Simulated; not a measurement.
# HfC: how well frozen cores do

The same cell of HfC is computed with LAPW, all electrons, PAW with frozen cores and all-electron PAW on datasets made for the crystal, to set the results side by side.

Method: DFT LDA, scalar-relativistic.

1 further run of the same task is left out (it didn't finish).

**What is known from experiment.**

Hafnium carbide has the rock-salt structure ($Fm\bar{3}m$), with carbon in the octahedral holes of a face-centred cubic hafnium lattice and strong Hf–C bonds of mixed covalent, ionic and metallic character. The phase tolerates many carbon vacancies and its properties shift with carbon content, so the compiled values below are not fine tests of a calculation on stoichiometric HfC.

Reference works give the cubic cell edge as $4.638$ Å [7] and $4.64$ Å [9]; a third prints $4.641$ under the unit kX [8], though the number fits ångströms. At room temperature, zero-point motion and thermal expansion together enlarge the cell by roughly 0.1–0.2% over a static lattice, which is more than these values differ among themselves. The compiled X-ray density is $12.67$ g/cm³ [12], and a handbook gives $12.7$ g/cm³ [11]. An older handbook figure of $12.2$ g/cm³ [10] is too low for the ideal crystal with this cell.

The stiffness of the Hf–C network shows in the elastic modulus, measured by nanoindentation on a hot-pressed polycrystal at room temperature as $428 \pm 32$ GPa [1]. Compiled moduli are $433$ GPa [3] and $464$ GPa [2], the latter for hard-coating material, with a Poisson ratio of $0.18$ [2]. The first lies within the measured uncertainty and the second just above it.

Compiled mean linear expansion coefficients are $6.59 \times 10^{-6}$ K⁻¹ over 0–1200 °C [13] and $6.6 \times 10^{-6}$ K⁻¹ over 20–1500 °C [14]. An older value of $5.60 \times 10^{-6}$ K⁻¹ over 20–1000 °C [9] is low beside later measurements.

For the enthalpy of formation from the elements, compilations give $-230.1$ kJ/mol [4], $-251.04$ kJ/mol at 298 K [6] and $-60.1$ kcal/mol at 298.15 K [5]. The last two nearly coincide once converted, but both may be too negative.

In X-ray photoemission from an oxygen-deficient hafnium oxide film annealed in vacuum, a C 1s component at $282$ eV is attributed to Hf–C bonds, supported by new Hf 4f doublets [15]. It belongs to a carbide surface layer, not to bulk HfC.

Sources

[1] "High-entropy high-hardness metal carbides discovered by entropy descriptors" (2018, arXiv:1811.07730)
[2] a printed reference work, on hard coating materials and their mechanical thermal properties
[3] a printed reference work, on properties of hard compounds for cemented carbide tools
[4] a printed reference work, on thermochemical data of elements and inorganic compounds
[5] a printed reference work, on standard thermochemical properties of inorganic compounds
[6] a printed reference work, on heats of formation of ceramic compounds
[7] a printed reference work, on crystal data of ultrahigh-temperature ceramics and nitrides
[8] a printed reference work, on carbide, nitride and boride phases in superalloys
[9] a printed reference work, on properties of boride, silicide and carbide ceramics
[10] a printed reference work, on composition and properties of non-oxide ceramics
[11] a printed reference work, on thermal and electrical properties of inorganic compounds
[12] a printed reference work, on densities of metal borides and carbides
[13] a printed reference work, on physical properties of refractory transition metal compounds
[14] a printed reference work, on ultra-high temperature boride and carbide ceramics properties
[15] "Hafnium carbide formation in oxygen deficient hafnium oxide thin films" (2016, arXiv:1606.08227)

This is context; the session makes no direct comparison.

### 1 The structure to begin with

It takes space group Fm-3m (No. 225, cubic). The conventional cell has a = 4.634 Å, b = 4.634 Å, c = 4.634 Å, α = 90.00°, β = 90.00°, γ = 90.00°. Hf (site symmetry m-3m) has 6 C at 2.32 Å as nearest neighbours. C (site symmetry m-3m) is surrounded by 6 Hf at 2.32 Å.

Coordinates:

```cif
data_structure
_symmetry_space_group_name_H-M 'P 1'
_symmetry_Int_Tables_number 1
_cell_length_a 3.2769
_cell_length_b 3.2769
_cell_length_c 3.2769
_cell_angle_alpha 60.000
_cell_angle_beta 60.000
_cell_angle_gamma 60.000
_cell_volume 24.88
loop_
_atom_site_label
_atom_site_type_symbol
_atom_site_fract_x
_atom_site_fract_y
_atom_site_fract_z
_atom_site_occupancy
Hf1 Hf 0.00000 0.00000 0.00000 1
C1 C 0.50000 0.50000 0.50000 1
```

The cell is one relaxed in the Materials Project, used as it stands.

Atoms are numbered in the order of the input: Hf1, C2.

### 2 LAPW, all electrons

Contents of input.yaml:

```yaml
crystal:
  lattice:
    - [0.0, 2.3171388429, 2.3171388429]
    - [2.3171388429, 0.0, 2.3171388429]
    - [2.3171388429, 2.3171388429, 0.0]
  atoms:
    - { symbol: Hf, position: [0.0, 0.0, 0.0] }
    - { symbol: C, position: [0.5, 0.5, 0.5] }
kpoints:
  mp_grid: { grid: [14, 14, 14] }
  band_path:
    path:
      - [0.0, 0.0, 0.0]
      - [0.5, 0.0, 0.5]
      - [0.625, 0.25, 0.625]
      - [0.375, 0.375, 0.75]
      - [0.0, 0.0, 0.0]
      - [0.5, 0.5, 0.5]
      - [0.5, 0.25, 0.75]
      - [0.5, 0.0, 0.5]
    npoints: 14
scf:
  occupations: { method: fermi_dirac, width: 0.05 }
hamiltonian:
  xc: lda
  pseudopotentials: { kind: all_electron, lapw: { basis_error: 0.0005 } }
output:
  forces: true
  stress: true
  eigenvalues: true
  populations: true
  dos: { projected: true, de: 0.2, e_range: [-14, 8] }
```

Command:

```console
$ dft run input.yaml --threads 1 --pin off --max-ram 2048MiB --backend cpu --events-out ev --progress --plain --runs-dir out
```

The log of the run:

```text
Hf: projections on atomic orbitals take those of the free atom 1s2 2s2 2p6 3s2 3p6 3d10 4s2 4p6 4d10 4f14 5s2 5p6 5d2 6s2, of charge +0.00 (hamiltonian.pseudopotentials.projection_atoms)
C: projections on atomic orbitals take those of the free atom 1s2 2s2 2p2, of charge +0.00 (hamiltonian.pseudopotentials.projection_atoms)
LAPW: plane waves up to 9.312 Å⁻¹, error target 5.0e-4 eV per atom; small_component_spin mean_spin; C in spheres of 0.956 Å, 6 of its electrons in bands, Dirac shells []; Hf in spheres of 1.361 Å, 42 of its electrons in bands, Dirac shells []
Engine: dft
Pseudopotentials: kind: all_electron
Pseudopotential: Hf, LAPW, valence charge 42, Koelling and Harmon's equation, gaussian nucleus
Pseudopotential: C, LAPW, valence charge 6, Koelling and Harmon's equation, gaussian nucleus
Functional definition: SPW92
  exchange = slater_x
  correlation = pw_c
Crystal: 2 atoms, lattice volume = 24.882 Å³
Basis set: ecut = 330.3681350176067 eV, 331 PW (Γ), exchange–correlation at level 2
Bands: 29, of which v1, the nominal top of the filled ones, is band 24 counted from 1 (23 counted from 0)
Symmetry: 48 space group operations
Space group: Fm-3m (ITA 225), of the structure as read, at distance tolerance 2.9e-5 Å
k-points: 104 of 2744
Non-local potential: Hf, projectors of the file, none
Non-local potential: C, projectors of the file, none
Initial density: superposition of atomic densities (chi_scale 0.1, normalization cell, long waves kept (reshape's long-wave potential 0.00 eV rms))
Initial wavefunctions: plane waves of lowest kinetic energy (no species holds an atomic orbital)
Functional: x = slater, c = lda
iter 1 solved again at ethr=1.23e-2 eV; its pass at ethr=1.00e-1 eV (dr2=5.91e0 eV) is discarded
SCF iter   1: F=—  HF=-411038.892865 eV  |F-HF|=—  |Δ(HF+E_count)|=         —  Δρ=1.30e-1  dr2=5.91e0  ethr=1.23e-2  ⟨swp⟩=2.0  Hψ=17998  notcnv=0
preconditioner: auto → Kerker (q_TF=auto, 3.044 Å⁻¹)  [metal: Δε(μ)=0.035 eV  Ē_g=18.092 eV  σ=0.050 eV  W_gap=0.17  n_scr=14 (ndim 8)  ℏωp=39.4 eV  f_vac=0.000  D(μ)=0.10/eV (n_scr^D=0)]
iter 2 solved again at ethr=4.78e-4 eV; its pass at ethr=1.23e-2 eV (dr2=2.29e-1 eV) is discarded
SCF iter   2: F=—  HF=-411036.970050 eV  |F-HF|=—  |Δ(HF+E_count)|=    1.92e0  Δρ=2.84e-2  dr2=2.29e-1  ethr=4.78e-4  ⟨swp⟩=2.0  Hψ=15337  notcnv=0
SCF iter   3: F=—  HF=-411036.930237 eV  |F-HF|=—  |Δ(HF+E_count)|=         —  Δρ=2.83e-2  dr2=2.89e-1  ethr=4.78e-4  ⟨swp⟩=2.0  Hψ=9495  notcnv=0
the basis was enlarged: its passes take 222.7 KiB over the memory plan, 1 of 1 planned eigensolver slots
SCF iter   4: F=—  HF=-411036.925211 eV  |F-HF|=—  |Δ(HF+E_count)|=   5.03e-3  Δρ=1.62e-2  dr2=9.75e-2  ethr=4.78e-4  ⟨swp⟩=2.0  Hψ=8557  notcnv=0
SCF iter   5: F=—  HF=-411036.871309 eV  |F-HF|=—  |Δ(HF+E_count)|=   5.39e-2  Δρ=3.61e-3  dr2=3.91e-3  ethr=2.03e-4  ⟨swp⟩=2.2  Hψ=9374  notcnv=0
SCF iter   6: F=—  HF=-411036.869703 eV  |F-HF|=—  |Δ(HF+E_count)|=   1.61e-3  Δρ=1.26e-3  dr2=5.73e-4  ethr=8.14e-6  ⟨swp⟩=2.0  Hψ=9082  notcnv=0
SCF iter   7: F=—  HF=-411036.869634 eV  |F-HF|=—  |Δ(HF+E_count)|=   6.94e-5  Δρ=5.16e-4  dr2=8.79e-5  ethr=1.19e-6  ⟨swp⟩=2.0  Hψ=9085  notcnv=0
SCF iter   8: F=—  HF=-411036.869634 eV  |F-HF|=—  |Δ(HF+E_count)|=   1.10e-7  Δρ=1.68e-4  dr2=8.93e-6  ethr=1.83e-7  ⟨swp⟩=2.0  Hψ=9085  notcnv=0
SCF iter   9: F=—  HF=-411036.869631 eV  |F-HF|=—  |Δ(HF+E_count)|=   3.48e-6  Δρ=4.74e-5  dr2=6.44e-7  ethr=1.86e-8  ⟨swp⟩=2.2  Hψ=9163  notcnv=0
SCF iter  10: F=-411036.869630 eV  HF=-411036.869631 eV  |F-HF|=6.07e-8  |Δ(HF+E_count)|=   1.23e-7  Δρ=1.46e-5  dr2=6.20e-8  ethr=1.34e-9  ⟨swp⟩=2.2  Hψ=9159  notcnv=0
SCF 1 converged in 10 iterations: F = -411036.869630 eV  dr2 = 6.20e-8
NSCF: frozen V_eff on 99 k-points
SCF converged after 10 iterations
Free energy (F): -411036.869630 eV
Harris-Foulkes:  -411036.869631 eV  (|F-HF|=6.07e-8)
Internal energy: -411036.867051 eV  (E = F + TS)
E sigma→0 (E₀):  -411036.868341 eV
Entropy (-TS):   -0.002579 eV (-1.290 meV/atom)
Fermi energy:    20.345425 eV
--- Per-component energies (eV) ---
  E_band       = -4268.281076
  E_kinetic    = 457107.853793
  E_xc         = -8308.451479
  E_electrostatic = -859836.269364  (all electrons and nuclei)
  E_smearing   = -0.002579  (= −TS)
  E_closure    = 0.000000  (closes the sum)
  E_atoms      = -411016.586406  (free atoms, spherical and without spin; not in F)
  Σ components = -411036.869630   (vs F -411036.869630, Δ=0.00e0)
  Basis errors (estimates in eV, not in F): energy 1.8e-4 per atom: plane waves 1.6e-4 (9.0e-5 summed), levels above the bands 4.2e-64, relativity 5.8e-9, radial functions 2.0e-5, core shells 1.4e-7; eigenvalues (radial functions only) 2.4e-6; not estimated: angular momenta, meshes, grids; target (lapw.basis_error) 5.0e-4; muffin-tin radii C 0.956 Å, Hf 1.361 Å
--- Forces (eV/Å), atoms counted from 1 ---
  atom   1  Hf    -0.00000000     0.00000000    -0.00000000
  atom   2  C      0.00000000     0.00000000    -0.00000000
  max |Σ_I F_I| component: 7.89e-31 eV/Å
--- Stress (GPa, compression-positive) ---
       -9.621332      -0.000000       0.000000
       -0.000000      -9.621332      -0.000000
        0.000000      -0.000000      -9.621332
  P = ⅓ Tr σ = -9.6213 GPa (-96.213 kbar)
--- Band table (eV; the first three rows and the last of 104) ---
  k-point 0: bands = ["-351.3516", "-351.3516", "-351.3516", "-241.3570", "-179.7377", "-179.7377", "-179.7377", "-179.7206", "-179.7206", "-40.6904", "-9.1481", "-9.1481", "-9.1481", "8.1236", "9.2932", "9.3012", "9.3012", "9.3012", "9.3857", "9.3857", "9.3857", "21.4412", "21.4412", "21.4412", "21.6373", "21.6373", "21.6373", "23.6848", "23.6848"]
  k-point 1: bands = ["-351.3516", "-351.3516", "-351.3516", "-241.3570", "-179.7377", "-179.7377", "-179.7377", "-179.7206", "-179.7206", "-40.6883", "-9.1856", "-9.1517", "-9.1517", "8.2514", "9.2951", "9.3043", "9.3043", "9.3043", "9.3827", "9.3827", "9.3858", "20.4848", "20.7670", "20.7670", "21.9226", "21.9226", "22.2864", "24.3384", "24.3384"]
  k-point 2: bands = ["-351.3516", "-351.3516", "-351.3516", "-241.3570", "-179.7377", "-179.7377", "-179.7377", "-179.7206", "-179.7206", "-40.6824", "-9.2892", "-9.1618", "-9.1618", "8.6112", "9.3006", "9.3131", "9.3131", "9.3236", "9.3747", "9.3747", "9.3861", "19.2590", "19.8241", "19.8241", "22.3375", "22.3375", "22.7534", "25.6437", "25.6437"]
  k-point 103: bands = ["-351.3516", "-351.3516", "-351.3516", "-241.3570", "-179.7377", "-179.7377", "-179.7377", "-179.7206", "-179.7206", "-40.6334", "-9.6260", "-9.5416", "-9.4039", "9.2925", "9.3264", "9.3316", "9.3316", "9.3538", "9.3591", "9.3591", "10.8580", "17.4755", "17.6444", "17.6939", "23.2831", "24.7012", "27.0441", "27.3468", "28.7447"]
--- Löwdin populations: 2 sites ---
  site symbol       q [e]
     0     Hf     71.3005
     1      C      6.6665
  spilling = 0.000424 (of n_electrons = 78.000000)
```

It took 35 s on 1 thread, shared host.

Read from it: pressure -9.62 GPa; no gap.

At the corners of the path (eV, zero at the Fermi level):

```
point  band 21  band 22  band 23  band 24  band 25  band 26  band 27
    Γ   -10.96     1.10     1.10     1.10     1.29     1.29     1.29
    X   -10.30    -2.53    -1.87    -0.01    -0.01     5.28     6.69
    U    -9.54    -3.52    -2.69    -1.63     1.56     5.72     6.13
    K    -9.54    -3.52    -2.69    -1.63     1.56     5.72     6.13
    Γ   -10.96     1.10     1.10     1.10     1.29     1.29     1.29
    L    -8.20    -6.20    -3.04    -3.04     5.25     5.25     5.73
    W    -9.44    -2.99    -2.69    -2.69     3.65     3.65     6.70
    X   -10.30    -2.53    -1.87    -0.01    -0.01     5.28     6.69
```

States per cell in windows of 1 eV (zero at the Fermi level; grid of 0.20 eV, so sharp peaks spill over the borders):

```
from  to  total  Hf 5d  C 2p  C 2s
 -10  -9   1.17   0.34  0.02  0.61
  -9  -8   0.42   0.09  0.00  0.28
  -8  -7   0.00   0.00  0.00  0.00
  -7  -6   0.00   0.00  0.00  0.00
  -6  -5   0.22   0.08  0.10  0.01
  -5  -4   0.75   0.27  0.36  0.03
  -4  -3   0.73   0.22  0.40  0.02
  -3  -2   2.71   1.12  1.46  0.03
  -2  -1   1.13   0.50  0.60  0.01
  -1   0   0.43   0.14  0.28  0.00
   0   1   0.30   0.13  0.16  0.00
   1   2   0.49   0.33  0.15  0.01
   2   3   0.65   0.46  0.15  0.01
   3   4   0.87   0.64  0.17  0.02
   4   5   1.19   0.93  0.18  0.02
```

(Part 1 of 2 ends here.)
